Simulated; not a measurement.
## Nb: checking an input

We look at Nb: an experimental structure (space group Im-3m), with 1 atom per cell. Source: COD entry 4111969; the sample's temperature and pressure aren't taken into account, and it need not be the stable phase.

Computed with an electronic-structure code, DFT, r2SCAN, PAW, plane waves, scalar-relativistic.

```yaml
crystal:
  lattice:
    - [-1.66395, 1.66395, 1.66395]
    - [1.66395, -1.66395, 1.66395]
    - [1.66395, 1.66395, -1.66395]
  atoms:
    - { symbol: Nb, position: [0.0, 0.0, 0.0] }
hamiltonian:
  xc: r2scan
  pseudopotentials: { kind: paw }
basis:
  ecutwfc: 500
kpoints:
  mp_grid: { grid: [10, 10, 10] }
scf:
  occupations: { method: fixed }
  lower_state_search: "off"
  max_iter: 60
output:
  forces: true
  stress: true
```

Command:
```sh
dft run input.yaml --threads 2 --pin off --max-ram 5120MiB --backend cpu --events-out ev --progress --plain --runs-dir out
```

Machine: 2 threads of Intel(R) Xeon(R) Platinum 8488C (Sapphire Rapids) (shared host).

**Question.** Does the program run this input?

**Answer.** No, it refuses it: inconsistent input (scf.occupations.method, magnetization): a σ = 0 step fill (method: fixed, or a smearing width below the step floor) cannot realise an odd electron count (13) without a locked total moment — the per-k integer fill puts the same N_el/2 bands in each spin channel; set magnetization.spin_polarized: true with magnetization.spin_locking.lock_magnetization: hard and an odd magnetization.initial_magnetization (the unpaired electron then fills one channel), or use a smearing method with a finite width, such as fermi_dirac

**Question.** What has to change?

**Answer.** The setting at fault is “fixed occupations”: with Fermi–Dirac smearing of 0.05 eV and the automatic number of bands the same cell converges in 6 iterations, with no gap on the k-mesh. Changes that cure it: Fermi–Dirac smearing of 0.1 eV (6 iterations, free energy shifted by -22.5 meV/atom, zero-width estimate shifted by -1.4 meV/atom, pressure -3.0 GPa against -3.2).
